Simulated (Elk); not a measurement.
BeTe:

```
CELL_PARAMETERS angstrom
0.00000 2.77000 2.77000
2.77000 0.00000 2.77000
2.77000 2.77000 0.00000
ATOMIC_POSITIONS crystal
Te 0.75000 0.75000 0.75000
Be 0.00000 0.00000 0.00000
```

Base run:

- Program: Elk 11.2.3 (patched build)
- Functional: PBEsol
- Potentials or basis: APW+lo
- rgkmax: 8
- k mesh: 8 × 8 × 8
- Occupations: fermi-dirac, width 0.05 eV
- Spin: no spin polarisation

Its results: band gap on the k mesh 1.75 eV, indirect (least direct gap 3.58 eV).

The run is repeated on the same cell with these changes: spin from no spin polarisation to spin-orbit coupling, no magnetisation; tasks from [0, 21] to [0, 21, 33, 43, 53]. What comes out?

Band gap on the k mesh 1.45 eV, indirect (least direct gap 3.25 eV).

Caveats: some core charge leaks from the spheres; spin-orbit coupling is left out, which moves the levels of the heavy elements (some runs); spin-orbit coupling enters by a second variation, which tends to give splittings of heavy p shells too low and no reliable volumes (some runs).

Wall time of the runs with 2 atoms in the input: PBEsol band structure, 12 s; PBEsol band structure with spin-orbit coupling, 72 s. They ran on 4 threads of Arm Neoverse V1. The times give a sense of scale, and aren't a controlled comparison. The hosts were shared with other jobs, which can slow a run.
